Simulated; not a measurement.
# ZnSnP2: the cost of one run

Program: an electronic-structure code. Level of theory: DFT, plane waves, PAW, no spin polarisation. These are calculated values, not measurements.

## Step 1: The system as given

The cell holds 16 atoms (P8Sn4Zn4): a = 8.010 Å, b = 8.010 Å, c = 5.630 Å, α = 90.00°, β = 90.00°, γ = 90.00°.

Coordinates:

```xyz
16
Lattice="8.0104 0.0000 0.0000 0.0000 8.0104 0.0000 0.0000 0.0000 5.6300" Properties=species:S:1:pos:R:3 pbc="T T T"
Zn    0.0000    0.0000    0.0000
Sn    2.0026    2.0026    2.8150
P     0.0000    2.0026    1.2776
P     2.0026    0.0000    4.3524
Zn    0.0000    4.0052    0.0000
Sn    2.0026    6.0078    2.8150
P     0.0000    6.0078    1.2776
P     2.0026    4.0052    4.3524
Zn    4.0052    0.0000    0.0000
Sn    6.0078    2.0026    2.8150
P     4.0052    2.0026    1.2776
P     6.0078    0.0000    4.3524
Zn    4.0052    4.0052    0.0000
Sn    6.0078    6.0078    2.8150
P     4.0052    6.0078    1.2776
P     6.0078    4.0052    4.3524
```

## Step 2: Run 1: r2SCAN

input.yaml

```yaml
crystal:
  lattice:
    - [8.0104496163, 0.0, 0.0]
    - [0.0, 8.0104496163, 0.0]
    - [0.0, 0.0, 5.629961689]
  atoms:
    - { symbol: Zn, position: [0.0, 0.0, 0.0] }
    - { symbol: Sn, position: [0.25, 0.25, 0.5] }
    - { symbol: P, position: [0.0, 0.25, 0.2269203655] }
    - { symbol: P, position: [0.25, 0.0, 0.7730796345] }
    - { symbol: Zn, position: [0.0, 0.5, 0.0] }
    - { symbol: Sn, position: [0.25, 0.75, 0.5] }
    - { symbol: P, position: [0.0, 0.75, 0.2269203655] }
    - { symbol: P, position: [0.25, 0.5, 0.7730796345] }
    - { symbol: Zn, position: [0.5, 0.0, 0.0] }
    - { symbol: Sn, position: [0.75, 0.25, 0.5] }
    - { symbol: P, position: [0.5, 0.25, 0.2269203655] }
    - { symbol: P, position: [0.75, 0.0, 0.7730796345] }
    - { symbol: Zn, position: [0.5, 0.5, 0.0] }
    - { symbol: Sn, position: [0.75, 0.75, 0.5] }
    - { symbol: P, position: [0.5, 0.75, 0.2269203655] }
    - { symbol: P, position: [0.75, 0.5, 0.7730796345] }
kpoints:
  mp_grid: { grid: [2, 2, 2] }
hamiltonian:
  xc: r2scan
scf:
  occupations: { method: fermi_dirac, width: 0.069 }
md:
  ensemble: nvt_nose_hoover
  temperature: 800
  timestep: 2.0
  n_steps: 30
  initial_velocities: maxwell_boltzmann
  seed: 4644
```

Launch:

```sh
$ dft run input.yaml --threads 4 --pin off --max-ram 5529MiB --backend cpu --events-out ev --progress --plain --runs-dir out
```

**Question.** How long does this run take on 4 threads of Arm Neoverse V2, shared host, and how much memory does it need?

About 3.3 min, with a peak of 1.9 GiB.
